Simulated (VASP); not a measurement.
# SrFeO3 (Pm-3m) in VASP: notebook, part 2 of 2

VASP 6.6.1. Earlier steps stand in the parts before.

### Step 3. Single point, PBE+U, collinear spin, typed start

This run uses another cell than the first one, of 11.86 Å³/atom, 1.056 times its volume.

Input file INCAR:

```
SYSTEM = SrFeO3
PREC = Accurate
ENCUT = 520
EDIFF = 1E-7
ISMEAR = 0
SIGMA = 0.05
LREAL = .False.
LASPH = .True.
NELM = 150
ALGO = Fast
ISIF = 2
LWAVE = .False.
LCHARG = .False.
ISPIN = 2
MAGMOM = 0 3.82 0 0 0
LORBIT = 11
LMAXMIX = 4
LDAU = .True.
LDAUTYPE = 2
LDAUL = -1 2 -1
LDAUU = 0 4 0
LDAUJ = 0 0 0
LDAUPRINT = 1
GGA = PE
NBANDS = 30
```

Input file KPOINTS:

```
regular mesh
0
Gamma
  6 6 6
  0 0 0
```

Input file POSCAR:

```
SrFeO3
1.0
    3.8991709684      0.0000000000      0.0000000000
    0.0000000000      3.8991709684      0.0000000000
    0.0000000000      0.0000000000      3.8991709684
Sr Fe O
1 1 3
Direct
    0.0000000000      0.0000000000      0.0000000000
    0.5000000000      0.5000000000      0.5000000000
    0.0000000000      0.5000000000      0.5000000000
    0.5000000000      0.0000000000      0.5000000000
    0.5000000000      0.5000000000      0.0000000000
```

Potentials or basis: VASP PAW PBE potentials, release 64 (Sr_sv, Fe, O).

The run is started by

```sh
> cat potpaw_PBE.64/Sr_sv/POTCAR potpaw_PBE.64/Fe/POTCAR potpaw_PBE.64/O/POTCAR > POTCAR
> mpirun -np 1 vasp_std > vasp.out
```

OUTCAR:

```text
SYSTEM = SrFeO3
   PREC = Accurate
   ENCUT = 520
   EDIFF = 1E-7
   ISMEAR = 0
   LREAL = .False.
   LASPH = .True.
   NELM = 150
   ISIF = 2
   ISPIN = 2
   LORBIT = 11
   GGA = PE

 ion  position               nearest neighbor table
   1  0.000  0.000  0.000-   3 2.76   4 2.76   5 2.76   3 2.76   4 2.76   3 2.76   5 2.76   3 2.76
                             4 2.76   5 2.76   4 2.76   5 2.76   2 3.38   2 3.38   2 3.38   2 3.38
   2  0.500  0.500  0.500-   3 1.95   4 1.95   5 1.95   5 1.95   4 1.95   3 1.95   1 3.38   1 3.38
                             1 3.38   1 3.38   1 3.38   1 3.38   1 3.38   1 3.38
   3  0.000  0.500  0.500-   2 1.95   2 1.95   1 2.76   1 2.76   1 2.76   1 2.76
   4  0.500  0.000  0.500-   2 1.95   2 1.95   1 2.76   1 2.76   1 2.76   1 2.76
   5  0.500  0.500  0.000-   2 1.95   2 1.95   1 2.76   1 2.76   1 2.76   1 2.76

  LATTYP: Found a simple cubic cell.
 ALAT       =     3.8991709684

  Lattice vectors:

 A1 = (   3.8991709684,   0.0000000000,   0.0000000000)
 A2 = (   0.0000000000,   3.8991709684,   0.0000000000)
 A3 = (   0.0000000000,   0.0000000000,   3.8991709684)

Analysis of symmetry for initial positions (statically):
=====================================================================
 Subroutine PRICEL returns:
 Original cell was already a primitive cell.

 Routine SETGRP: Setting up the symmetry group for a
 simple cubic supercell.

 Subroutine GETGRP returns: Found 48 space group operations
 (whereof 48 operations were pure point group operations)
 out of a pool of 48 trial point group operations.

The static configuration has the point symmetry O_h .

Analysis of symmetry for dynamics (positions and initial velocities):
=====================================================================
 Subroutine PRICEL returns:
 Original cell was already a primitive cell.

 Routine SETGRP: Setting up the symmetry group for a
 simple cubic supercell.

 Subroutine GETGRP returns: Found 48 space group operations
 (whereof 48 operations were pure point group operations)
 out of a pool of 48 trial point group operations.

[... 207 lines left out ...]
 fundamental gap:      0.0223497558
 Fermi energy:         2.9830920786

 spin component 1

 k-point     1 :       0.0000    0.0000    0.0000
  band No.  band energies     occupation
      1     -29.6608      1.00000
      2     -15.0436      1.00000
      3     -13.8006      1.00000
      4     -13.8006      1.00000
      5     -11.6555      1.00000
      6     -11.6555      1.00000
[... 649 lines left out ...]
     29      17.3170      0.00000
     30      17.3204      0.00000
 Fermi energy:         2.9830920786

 spin component 2

 k-point     1 :       0.0000    0.0000    0.0000
  band No.  band energies     occupation
      1     -29.6561      1.00000
      2     -14.8645      1.00000
      3     -13.3859      1.00000
      4     -13.3859      1.00000
      5     -11.6486      1.00000
      6     -11.6486      1.00000
[... 649 lines left out ...]
     29      17.5251      0.00000
     30      17.5256      0.00000

------------------------ aborting loop because EDIFF is reached ----------------------------------------

  FORCE on cell =-STRESS in cart. coord.  units (eV):
  Direction    XX          YY          ZZ          XY          YZ          ZX
  --------------------------------------------------------------------------------------
  -------------------------------------------------------------------------------------
  Total       -0.3817274     -0.3817274     -0.3817274     -0.0000000     -0.0000000      0.0000000
  in kB      -10.3168502    -10.3168502    -10.3168502     -0.0000000     -0.0000000      0.0000000
  external PRESSURE =     -10.3168502 kB  Pullay stress =       0.0000000 kB

 VOLUME and BASIS-vectors are now :
 -----------------------------------------------------------------------------
  energy-cutoff  :      520.00
  volume of cell :       59.28
      direct lattice vectors                 reciprocal lattice vectors
     3.899170968  0.000000000  0.000000000     0.256464774  0.000000000  0.000000000
     0.000000000  3.899170968  0.000000000     0.000000000  0.256464774  0.000000000
     0.000000000  0.000000000  3.899170968     0.000000000  0.000000000  0.256464774

 POSITION                                       TOTAL-FORCE (eV/Angst)
 -----------------------------------------------------------------------------------
      0.00000      0.00000      0.00000         0.000000      0.000000      0.000000
      1.94959      1.94959      1.94959         0.000000      0.000000      0.000000
      0.00000      1.94959      1.94959         0.000000      0.000000      0.000000
      1.94959      0.00000      1.94959         0.000000      0.000000      0.000000
      1.94959      1.94959      0.00000         0.000000      0.000000      0.000000
 -----------------------------------------------------------------------------------
    total drift:                                0.000000      0.000000     -0.000000

  FREE ENERGIE OF THE ION-ELECTRON SYSTEM (eV)
  ---------------------------------------------------
  free  energy   TOTEN  =       -32.1857576627 eV

  energy  without entropy=      -32.1841289219  energy(sigma->0) =      -32.18494329

 total charge

# of ion       s       p       d       tot
------------------------------------------
    1        1.998   5.795   0.196   7.989
    2        0.416   0.653   5.861   6.931
    3        1.567   3.420   0.000   4.987
    4        1.567   3.420   0.000   4.987
    5        1.567   3.420   0.000   4.987
--------------------------------------------------
tot          7.117  16.708   6.057  29.882

 magnetization (x)

# of ion       s       p       d       tot
------------------------------------------
    1        0.001   0.002   0.003   0.006
    2        0.028   0.029   3.728   3.785
    3        0.010   0.069   0.000   0.079
    4        0.010   0.069   0.000   0.079
    5        0.010   0.069   0.000   0.079
--------------------------------------------------
tot          0.060   0.236   3.731   4.027
```

OSZICAR:

```text
N       E                     dE             d eps       ncg     rms          rms(c)
DAV:   1     0.309408126805E+03    0.30941E+03   -0.17628E+04  2400   0.128E+03
DAV:   2    -0.130304553514E+02   -0.32244E+03   -0.29317E+03  2596   0.332E+02
DAV:   3    -0.428175120767E+02   -0.29787E+02   -0.29146E+02  2846   0.111E+02
[... 13 lines left out ...]
RMM:  17    -0.321857530933E+02   -0.59414E-05   -0.22378E-05  3674   0.210E-02    0.171E-02
RMM:  18    -0.321857569715E+02   -0.38782E-05   -0.90663E-06  3418   0.159E-02    0.117E-02
RMM:  19    -0.321857574316E+02   -0.46013E-06   -0.36283E-06  3351   0.970E-03    0.298E-03
RMM:  20    -0.321857576172E+02   -0.18564E-06   -0.14132E-06  3055   0.464E-03    0.155E-03
RMM:  21    -0.321857576627E+02   -0.45444E-07   -0.59093E-07  2443   0.295E-03
   1 F= -.32185758E+02 E0= -.32184943E+02  d E =-.162874E-02  mag=     4.1151
```

It took 74 s on 1 thread of Intel Xeon 6975P-C (Granite Rapids), shared host; peak memory 0.22 GiB.

What came out:

| Property | Result |
| --- | --- |
| Free energy | -32.1858 eV |
| Pressure | -1.0 GPa |
| Band gap on the k mesh | none (metal or under the smearing width) |
| Net moment | 4.11 μB per cell |
| Site moments | Sr +0.01; Fe +3.79; O +0.08 μB |
| Valence electrons inside the program's atomic spheres | Sr 7.99; Fe 6.93; O 4.99 |

Levels at points of the mesh, in eV from the Fermi level:
Spin up:
```csv
k point,band 16,band 17,band 18,band 19,band 20,band 21,band 22,band 23,band 24,band 25
"(0.00, 0.00, 0.00)",-1.32,-1.32,-1.32,-0.66,-0.66,-0.66,5.54,5.54,6.06,7.95
"(0.50, 0.00, 0.00)",-2.08,-1.13,-1.13,-1.09,-1.09,-0.74,7.36,7.53,8.25,9.54
"(0.50, 0.50, 0.00)",-1.76,-1.76,-1.52,-1.52,-0.30,1.59,8.01,8.26,9.52,9.52
"(0.50, 0.50, 0.50)",-1.87,-0.21,-0.21,-0.21,1.60,1.60,6.95,6.95,6.95,9.85
```
Spin down:
| k point | band 14 | band 15 | band 16 | band 17 | band 18 | band 19 |
| --- | --- | --- | --- | --- | --- | --- |
| (0.00, 0.00, 0.00) | -0.52 | -0.52 | -0.52 | 0.85 | 0.85 | 0.85 |
| (0.50, 0.00, 0.00) | -1.85 | -0.99 | -0.99 | 0.92 | 1.18 | 2.20 |
| (0.50, 0.50, 0.00) | -1.51 | -1.51 | -0.02 | 1.90 | 2.16 | 2.16 |
| (0.50, 0.50, 0.50) | 0.07 | 0.07 | 0.07 | 2.52 | 2.52 | 2.52 |

Eigenvalues of the final occupation matrices:
| site | spin | trace | eigenvalues |
| --- | --- | --- | --- |
| site 2 d | 1 | 4.81 | 0.92 0.92 0.99 0.99 0.99 |
| site 2 d | 2 | 1.08 | 0.15 0.15 0.15 0.32 0.32 |

Caveat: a cell with one magnetic atom can't hold antiferromagnetic order, which such compounds often take.
